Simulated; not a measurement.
Runs of the program on ZrB2. Symmetry: P6/mmm, No. 191, hexagonal system. Conventional cell: a = 3.170 Å, b = 3.170 Å, c = 3.533 Å, α = 90.00°, β = 90.00°, γ = 120.00°. Zr (site symmetry 6/mmm) is surrounded by 12 B at 2.54 Å. B (site symmetry -6m2) is surrounded by 3 B at 1.83 Å.

```csv
task,level,potentials or basis,k mesh,cutoff (eV),smearing,basis error allowed,pressure (GPa),V0 of scaled cells (Å³/atom),B0 (GPa)
equation of state,r2SCAN,"all-electron LAPW, scalar-relativistic",10 × 10 × 8,-,fermi-dirac 0.05 eV,0.002 eV/atom,-,10.28,(b)
band structure,LDA,"all-electron LAPW, scalar-relativistic",10 × 10 × 8,258,fermi-dirac 0.05 eV,0.002 eV/atom,-8.8,-,-
equation of state,LDA,"all-electron LAPW, scalar-relativistic",10 × 10 × 8,-,fermi-dirac 0.05 eV,0.002 eV/atom,-,9.89,261
band structure,PBEsol,"all-electron LAPW, scalar-relativistic",10 × 10 × 8,255,fermi-dirac 0.05 eV,0.002 eV/atom,(a),-,-
density of states,PBE+D3(BJ)+ATM,all-electron PAW datasets made for the crystal,-,300,gaussian 0.1 eV,-,-4.3,-,-
```

Alike in all rows: no spin polarisation; cell as given.

Problem. Fill in the values left out.

Solution. (a) -4.1; (b) 244.

Caveats: the cell was scaled at fixed shape and fractional positions, which overstates the stiffness of a crystal with free parameters, most of all of layers and chains (some runs); the program warned that the printed levels may be off, so bands, gaps and densities of states are rough (some runs); pairwise dispersion overbinds metals, which lowers pressure and volume (some runs).

Not every run made on this cell is shown here.

Time and hardware: 5 timed runs behind this (inputs of 3 atoms) took 4.6 to 43 s of wall time each (median 5.9 s), on 2 threads of Arm Neoverse V1 or Arm Neoverse V2. Of these: PBEsol band structure, 5.8 s; LDA band structure, 5.9 s; LDA equation of state, 36 s; r2SCAN equation of state, 43 s. This isn't a like-for-like benchmark. The hosts were shared, and the program was a development build.
